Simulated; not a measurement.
Nb2O5: energy along a strain

Nb2O5, C2, a = 5.962 Å, b = 5.090 Å, c = 5.742 Å, β = 117.7°. The structure is a Materials Project entry; whether it is the stable form wasn't checked. The program: PBEsol, PAW, 420 eV, Γ-centred 8×8×6 mesh on 7 atoms, Gaussian smearing 0.05 eV; no spin polarisation. Cell vectors (Å): 2.981 -2.545 0.008; 2.981 2.545 0.008; -2.687 0.000 5.075. The cell is strained by x per cent times the pattern (0 0 1 0 0 0) in the order xx yy zz yz xz xy (engineering shears), with fractional coordinates held. y is the free energy over the start, V0 = 11.015 Å³/atom. Points with a strain past 8.5 % were computed too (2) and aren't used here.

| x (%) | y (meV/atom) |
| --- | --- |
| -7.50 | ? |
| -5.00 | 56.62 |
| 0.00 | 0.00 |
| 2.50 | 11.80 |
| 7.50 | 94.94 |

Task: Fit y = c2 x² + c3 x³ to the other rows, get the stiffness along the pattern, and predict the missing energy.

Result: Least squares on the rows shown. y = 2.0335 x² − 0.046116 x³. The clamped-ion stiffness p·C·p = 2 × 20.34 eV × 160.2 / 11.015 Å³ = 591 GPa, which is C33 in these axes. At x = -7.50 the fit asked for gives 133.84 meV/atom. The run gave 135.18 meV/atom, so the fit is 1.34 meV/atom too low, 0.99 % of the span of the series, against an rms of 0.11 meV/atom on the fitted rows. The row lies outside the fitted range. With a term in x⁴ added, a fit to the same known rows (none to spare) predicts 135.61 meV/atom, so most of the miss is curvature that the known rows already hold.

Cost: 7 runs of about 4.7 core-minutes in all, on Intel Xeon Platinum 8259CL (Skylake/Cascade Lake) (shared hosts).